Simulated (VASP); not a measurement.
Runs of VASP 6.6.1 on HgPt. The structure is tetragonal, space group P4/mmm (No. 123). Conventional cell: a = 3.039 Å, b = 3.039 Å, c = 3.912 Å, α = 90.00°, β = 90.00°, γ = 90.00°. Hg (site symmetry 4/mmm) is surrounded by 8 Pt at 2.91 Å and 4 Hg at 3.04 Å. Pt (site symmetry 4/mmm) has 8 Hg at 2.91 Å and 4 Pt at 3.04 Å as nearest neighbours. 

```csv
cell,gap on the mesh (eV),pressure (GPa)
"P4/mmm, 18.06 Å³/atom",none,0.9
"P4/mmm, 17.05 Å³/atom",none,(a)
"P4/mmm, 17.56 Å³/atom",none,5.5
"P4/mmm, 16.54 Å³/atom",none,17.8
```

Alike in all rows: task single point; level PBE; potentials or basis VASP PAW PBE potentials, release 64 (Hg, Pt); no spin polarisation; k mesh 8 × 8 × 6; cutoff (eV) 520; smearing fermi-dirac 0.1 eV.

Problem. Fill in the values left out.

Solution. (a) 11.1.

Caveats: so large a pressure means that the cell lies far from this level's equilibrium, or that cutoff or potentials fall short (some runs).

A k mesh can miss the band edges, and the runs leave out spin-orbit coupling on Hg, Pt.

A gap of «none» marks a metal or a gap under the smearing width.

Cost: 4 timed runs behind this (PBE single point; inputs of 2 atoms) took 11 to 15 s of wall time each, on one MPI rank of Intel Xeon 6975P-C (Granite Rapids). Launch command: `mpirun -np 1 vasp_std > vasp.out`. The hosts were shared, so the times are rough.
